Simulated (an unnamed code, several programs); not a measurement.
Ca₃AsBr₃ (Pm-3m) from a database of computed structures, relaxed with r2SCAN in the unnamed code (plane waves, PAW): space group Pm-3m (No. 221), cubic; a = 5.922 Å in the conventional setting, 29.66 Å³ an atom. Ca is surrounded by 2 As at 2.96 Å and 4 Br at 2.96 Å; As is surrounded by 6 Ca at 2.96 Å; Br is surrounded by 4 Ca at 2.96 Å. The cell was then scaled with its shape and fractional coordinates held. No spin polarisation and no zero-point or thermal motion.

| V (Å³/atom) | E (meV/atom) |
| --- | --- |
| 27.883 | 14.05 |
| 28.773 | 3.31 |
| 29.663 | 0.00 |
| 31.443 | 11.48 |

(1) Pass a cubic E = c₀ + c₁u + c₂u² + c₃u³, with u = V − 29.441 Å³, through these points.

(2) Where is the minimum, and what bulk modulus follows?

(3) Predict the energy and the pressure at the withheld volume, 30.553 Å³.

## Answers

(1) c₀ = 0.19, c₁ = -1.763, c₂ = 4.194, c₃ = -0.2476 (meV and Å³).

(2) dE/du = 0 at u = +0.214, so V₀ = 29.66 Å³. B = V₀ d²E/dV² = 29.66 × (2c₂ + 6c₃u) = 29.66 × 8.069 = 239 meV/Å³, and 1 meV/Å³ is 0.16022 GPa: 38 GPa. A third-order Birch-Murnaghan fit to all five points gives 29.66 Å³ and 38 GPa.

(3) With u = +1.112: E ≈ 3.08 meV and P = −dE/dV ≈ -1.06 GPa. The run gives 3.03 meV and, from its stress, -1.06 GPa.

Timing: 5 of the runs behind this (r2SCAN single point; inputs of 7 atoms) needed 8.9 to 9.9 s of wall time each (median 9.7 s), on 2 threads of Arm Neoverse V1. Launch command: `dft run input.yaml --threads 2 --pin off --max-ram 3686MiB --backend cpu --events-out ev --progress --plain --runs-dir out`. The hosts were shared with other jobs. The unnamed code was a development build.
